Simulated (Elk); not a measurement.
# BaS in Elk: the effect of functional

The system is BaS.

```
CELL_PARAMETERS angstrom
0.00000 3.19375 3.19375
3.19375 0.00000 3.19375
3.19375 3.19375 0.00000
ATOMIC_POSITIONS crystal
Ba 0.00000 0.00000 0.00000
S 0.50000 0.50000 0.50000
```

Alike in all runs:

| Item | Value |
| --- | --- |
| Program | Elk 11.2.3 (patched build) |
| Task | band structure |
| Potentials or basis | APW+lo |
| rgkmax | 8 |
| k mesh | 7 × 7 × 7 |
| Occupations | fermi-dirac, width 0.05 eV |
| Spin | no spin polarisation |

```csv
functional,gap on the mesh (eV)
PBE,2.27
LDA,2.07
PBEsol,2.14
TB-mBJ,?
```

Problem. What does the run with functional TB-mBJ give?

Solution. gap on the mesh 3.28 eV.

Caveats: spin-orbit coupling is left out, which moves the levels of the heavy elements; this is a model potential without an energy functional, so only levels have meaning (some runs).

A k mesh can miss the band edges.

Wall times with 2 atoms in the input: LDA band structure, 13 s; PBEsol band structure, 15 s; PBE band structure, 16 s; TB-mBJ band structure, 89 s. They ran on 2 threads of Arm Neoverse V1. This isn't a like-for-like benchmark. The hosts were shared with other jobs, which can slow a run.
